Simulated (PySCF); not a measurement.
## SiRu in PySCF: convergence with k mesh

SiRu:

```
CELL_PARAMETERS angstrom
2.91612 0.00000 0.00000
0.00000 2.91612 0.00000
0.00000 0.00000 2.91612
ATOMIC_POSITIONS crystal
Ru 0.00000 0.00000 0.00000
Si 0.50000 0.50000 0.50000
```

The cell comes from a database or a generator and needn't be the stable form of this composition.

* Program: PySCF 2.14.0
* Task: convergence study
* Functional: PBE
* Potentials or basis: DZVP-MOLOPT-SR/GTH-PBE (potentials made for PBE)
* k mesh: 2 × 2 × 2
* Occupations: fermi-dirac, width 0.05 eV
* Spin: no spin polarisation

These are the settings of the first run; the series varies k mesh, with any setting tied to it.

Hardware: 2 threads of AMD EPYC 7B13 (Zen 3), on a shared host.

```tsv
k mesh	energy less the tightest run, at zero smearing (meV/atom)	gap on the mesh (eV)	SCF cycles	CPU time (s)	peak memory (GiB)
2 × 2 × 2	344.27	0.000	7	31	0.63
3 × 3 × 3	64.00	1.067	8	39	0.64
4 × 4 × 4	88.94	0.000	8	71	0.89
5 × 5 × 5	0.00	0.619	7	240	3
```

Not settled before the last step: the energy (to 1 meV/atom), the gap on the mesh (to 0.01 eV). Meshes of other sizes hit other points, so gaps and Fermi surfaces needn't settle smoothly. The tightest run that finished is the yardstick and may itself not be fully converged.

Caveat, for the tightest run too: the k mesh is coarse (spacing up to 0.43 Å⁻¹), so the values aren't converged; an odd mesh through Γ misses points on the zone boundary, where band edges often lie; the basis of atomic orbitals isn't converged, which shifts pressures, moduli and gaps.
